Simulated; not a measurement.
**Na2Te: the effect of functional**

Na2Te:

```
CELL_PARAMETERS angstrom
0.00000 3.70512 3.70512
3.70512 0.00000 3.70512
3.70512 3.70512 0.00000
ATOMIC_POSITIONS crystal
Te 0.00000 0.00000 0.00000
Na 0.75000 0.75000 0.75000
Na 0.25000 0.25000 0.25000
```

The cell isn't the ideal one: volume scaled by 1.04.

Alike in all runs:

* Program: an electronic-structure code
* Task: single point
* Potentials or basis: built-in PAW
* k mesh: 6 × 6 × 6
* Occupations: fermi-dirac, width 0.05 eV
* Spin: no spin polarisation

| functional | cutoff | gap on the mesh (eV) | pressure (GPa) |
| --- | --- | --- | --- |
| LDA | 420 eV (not typed: the program's choice for these potentials) | ? | ? |
| PBEsol | 420 eV (not typed: the program's choice for these potentials) | 1.85 | -1.2 |
| r2SCAN | 500 eV (not typed: the program's choice for these potentials) | 2.52 | -1.0 |

Question: What does the run with functional LDA give?

Answer: gap on the mesh 1.74 eV; pressure -2.2 GPa.

Caveats: spin-orbit coupling is left out, which moves the levels of the heavy elements; the PAW data sets come from PBE, with cores solved anew for the run's functional, which leaves a small shift of forces and pressure.

Wall time of the runs with 3 atoms in the input: PBEsol single point, 1.2 s; LDA single point, 1.4 s; r2SCAN single point, 3.1 s. They ran on 2 threads of Arm Neoverse V1. This isn't a like-for-like benchmark. The hosts were shared with other jobs. The program was a development build.
